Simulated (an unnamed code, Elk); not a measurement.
## AgPt₃: Fourier components of the all-electron density

```
Ag Pt
1.0
     3.90000    0.00000    0.00000
     0.00000    3.90000    0.00000
     0.00000    0.00000    3.90000
Ag Pt
1 3
Direct
  0.00000 0.00000 0.00000
  0.00000 0.50000 0.50000
  0.50000 0.00000 0.50000
  0.50000 0.50000 0.00000
```

Atoms are numbered in the order listed.

The cell comes from COD entry 1509516, which wasn't checked; take it as a given geometry. It is an old determination, and later ones may differ.

Spin polarisation is left out, and whether a magnetic state lies lower isn't shown here.

No spin–orbit coupling, which matters for the heavy atoms here.

All numbers below come from DFT, PBE, all-electron APW+lo, Dirac cores, scalar-relativistic bands (Elk 11.2.3 with local patches).

Numerical set-up: a Γ-centred 8×8×8 k mesh, Fermi–Dirac smearing of 0.0816 eV, R·Kmax = 8 on the mean sphere radius, lmax = 10, no spin polarisation; the unnamed code's LAPW agrees with Elk's plain run of this crystal in finding no gap (where the two part, Elk's levels and gaps are left out).

|F| is in electrons for the cell listed above (4 atoms), for atoms at rest (no thermal factor, no anomalous dispersion); h k l refer to that cell's reciprocal vectors, one member of each set of equal d and |F|.

List the first reflections with d and |F|.


| h k l | count | d (Å) | sin θ/λ (1/Å) | F modulus (e) |
| --- | --- | --- | --- | --- |
| 0 1 0 | 6 | 3.9000 | 0.128 | 29.62 |
| 0 1 -1 | 12 | 2.7577 | 0.181 | 28.56 |
| 1 -1 -1 | 8 | 2.2517 | 0.222 | 229.52 |
| 2 0 0 | 6 | 1.9500 | 0.256 | 219.58 |
| 1 0 2 | 24 | 1.7441 | 0.287 | 26.43 |
| 2 -1 -1 | 24 | 1.5922 | 0.314 | 25.83 |
| 2 -2 0 | 12 | 1.3789 | 0.363 | 192.10 |
| 2 1 -2 | 24 | 1.3000 | 0.385 | 24.43 |
| 3 0 0 | 6 | 1.3000 | 0.385 | 24.37 |
| 3 0 1 | 24 | 1.2333 | 0.405 | 24.08 |
| 3 1 -1 | 24 | 1.1759 | 0.425 | 178.11 |
| 2 2 2 | 8 | 1.1258 | 0.444 | 174.09 |

What is F(000)?

The number of electrons in the cell, 281.

Wall-clock with 4 atoms in the input: unnamed code, 69 s, on one thread (processor not recorded). Time covers all that its run computed. The unnamed code was a development build.
